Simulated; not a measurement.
Does relaxation matter for the field gradients of Tl2S with potassium replacing Tl?

Start: a cell of Tl2S (space group R3) built from a COD entry, with all atoms left at the host's positions.

```xyz
27
Lattice="6.0750 3.5074 6.0633 -6.0750 3.5074 6.0633 0.0000 -7.0148 6.0633" Properties=species:S:1:pos:R:3 pbc="T T T"
Tl   -5.7810   -1.3714   10.7060
Tl    4.0781   -4.3208   10.7060
Tl    1.7028    5.6922   10.7060
Tl    0.1853   -4.4912   10.3641
Tl    3.7969    2.4061   10.3641
Tl   -3.9822    2.0852   10.3641
Tl    0.2497    2.5102   10.3222
Tl   -2.2988   -1.0389   10.3222
Tl    2.0491   -1.4714   10.3222
K    -3.7944   -2.3920   14.0293
Tl    3.9688   -2.0901   14.0293
Tl   -0.1744    4.4821   14.0293
Tl    2.0108    0.8642    7.6022
Tl   -1.7539    1.3093    7.6022
Tl   -0.2570   -2.1735    7.6022
Tl    2.0048    0.8320   13.6728
Tl   -1.7229    1.3202   13.6728
Tl   -0.2819   -2.1521   13.6728
S     0.0000    0.0000    0.6639
S     0.0000    0.0000    5.5995
S     0.0000    0.0000   11.6519
S    -3.9974   -0.0386    6.5526
S     2.0321   -3.4425    6.5526
S     1.9653    3.4811    6.5526
S     4.1006   -0.1045   11.7629
S    -1.9598    3.6035   11.7629
S    -2.1408   -3.4990   11.7629
```

Atom numbers follow the list; atoms alike are taken as one site, whose name carries the number of the first.

Method: Kohn–Sham DFT, PBE, plane waves and PAW, scalar-relativistic, 420 eV cutoff, Γ-centred 2×2×2 k-points, Fermi–Dirac smearing 0.01 eV.

The largest force at the start is 0.72 eV/Å. Relaxing the ions at fixed cell moves them by 0.416 Å at most (atom 10, K) and 0.225 Å rms. End positions:

```
CELL_PARAMETERS angstrom
6.07500 3.50740 6.06333
-6.07500 3.50740 6.06333
0.00000 -7.01481 6.06333
ATOMIC_POSITIONS crystal
Tl 0.05195 0.99521 0.73078
Tl 0.73837 0.06227 0.98430
Tl 0.01272 0.72694 0.05478
Tl 0.38744 0.37352 0.97857
Tl 0.99081 0.37180 0.33433
Tl 0.32161 0.98800 0.39759
Tl 0.70750 0.65238 0.32149
Tl 0.31678 0.70753 0.69075
Tl 0.66201 0.31595 0.69840
K 0.36657 0.99472 0.02104
Tl 0.01152 0.35330 0.95943
Tl 0.95293 0.99952 0.35107
Tl 0.61315 0.27176 0.33492
Tl 0.33832 0.61007 0.31543
Tl 0.28738 0.33889 0.60903
Tl 0.94240 0.62138 0.67590
Tl 0.67135 0.94096 0.61197
Tl 0.64506 0.68052 0.94428
S 0.03182 0.04513 0.04339
S 0.30216 0.29606 0.28694
S 0.62510 0.62867 0.63466
S 0.02644 0.68519 0.37410
S 0.37091 0.03408 0.68258
S 0.69755 0.37585 0.03438
S 0.97678 0.29830 0.64995
S 0.63174 0.96532 0.28158
S 0.32523 0.67230 0.00395
```

```
site  atom  moved (Å)                  first shell before                             first shell after  V_zz before (10²¹ V/m²)  η before
 Tl2     2      0.254                  3 S at 2.80–3.00 Å                            3 S at 2.83–2.97 Å                   -15.23      0.50
 Tl3     3      0.179                  3 S at 2.80–3.00 Å                            3 S at 2.85–2.97 Å                   -14.64      0.51
 Tl4     4      0.362                  3 S at 2.84–3.03 Å                            3 S at 2.79–3.00 Å                   -11.95      0.84
 Tl6     6      0.289                  3 S at 2.84–3.03 Å                            3 S at 2.84–2.91 Å                   -11.18      0.93
   K    10      0.416                  3 S at 2.82–3.02 Å                            3 S at 3.05–3.10 Å                    -0.91      0.39
Tl11    11      0.163                  3 S at 2.82–3.02 Å       3 S at 2.84–3.05 Å; also 1 Tl at 3.42 Å                    12.76      0.87
Tl12    12      0.158                  3 S at 2.82–3.02 Å  3 S at 2.83–3.20 Å; also 3 Tl at 3.35–3.50 Å                    14.30      0.74
Tl14    14      0.229                  3 S at 2.82–2.97 Å                            3 S at 2.87–3.03 Å                   -13.87      0.55
Tl16    16      0.139                  3 S at 2.84–2.99 Å                            3 S at 2.80–3.01 Å                   -12.07      0.71
 S19    19      0.110  5 Tl at 2.82–3.00 Å, 1 K at 2.82 Å            5 Tl at 2.83–2.98 Å, 1 K at 3.05 Å                    -3.74      0.39
 S20    20      0.250                 6 Tl at 2.84–2.97 Å                           6 Tl at 2.86–3.05 Å                    -1.23      0.18
 S21    21      0.210                 6 Tl at 2.85–2.97 Å                           6 Tl at 2.84–3.01 Å                    -0.85      0.28
 S23    23      0.087  5 Tl at 2.82–3.09 Å, 1 K at 2.85 Å            5 Tl at 2.81–3.13 Å, 1 K at 3.10 Å                    -3.80      0.60
 S26    26      0.379                 6 Tl at 2.80–3.02 Å            6 Tl at 2.86–3.20 Å, 1 K at 3.64 Å                    -1.33      0.41
```

Question: How do the gradients change?

Answer: 

```csv
site,atom,V_zz after,η after,change of V_zz
Tl2,2,-12.91,0.79,+2.32
Tl3,3,-10.16,0.32,+4.48
Tl4,4,-15.31,0.45,-3.36
Tl6,6,-10.16,0.72,+1.02
K,10,-0.60,0.44,–
Tl11,11,-12.13,1.00,–
Tl12,12,17.21,0.51,+2.91
Tl14,14,10.88,0.89,–
Tl16,16,-16.52,0.38,-4.45
S19,19,-3.18,0.63,+0.56
S20,20,-1.71,0.58,-0.48
S21,21,-1.09,0.43,-0.24
S23,23,-2.97,0.84,+0.83
S26,26,-2.36,0.52,-1.03
```

The largest change of V_zz along a kept axis is on Tl3, from -14.64 to -10.16. The whole tensor moves most on Tl6, by 11.93 along its most changed direction. In per cent, |V_zz| changes by -31 to +37 on Tl, -22 to +78 on S (all sites that start above 0.5, bar those whose gradient vanishes or changes sign or whose main axis turns by over 40°). Where |V_zz| stays above 0.1 and the axes keep their order, η moves most on Tl4, from 0.84 to 0.45. On Tl6, S20, S21 V_xx and V_yy change places (or their axes turn by over 50°), so the two values of η hide a larger change. On Tl14, Tl11, K the largest principal value lies along another axis in the second run, so the two V_zz can't be compared directly. The table leaves out 13 of the 27 sites, with |V_zz| up to 16.93; their tensors move by 6.70 at most along any direction. The statements above cover all sites. The host's own positions weren't relaxed first, so part of the change far from the defect can be the host's relaxation.

The defect repeats with the cell of 27 atoms, so it feels its images: sites between two images don't show the values beside a lone defect, and zeros or small values of η there can come from the images' arrangement. S and Tl carry a gradient in the pure host already, so the values there aren't the defect's effect alone. Spin–orbit coupling is left out, which by the program's warning shifts gradients at and beside heavy atoms such as Tl by some per cent, and by up to a factor of two.
Before: With a gap of 0.9 eV on this mesh, small gradients can still move by 0.1 × 10²¹ V/m² or more as the k-mesh gets denser. The neighbours have not yet relaxed around the defect (largest force 0.72 eV/Å), so a real crystal will differ.

Of two timed runs behind this (inputs of 27 atoms), the shorter needed 1.9 min of wall time and the longer 7.5 min, on one thread of Arm Neoverse V1. Launch command: `dft run input.yaml --threads 1 --pin off --max-ram 3072MiB --backend cpu --events-out ev --progress --plain --runs-dir out`. The machines were shared, so the times are rough. The program was a development build.
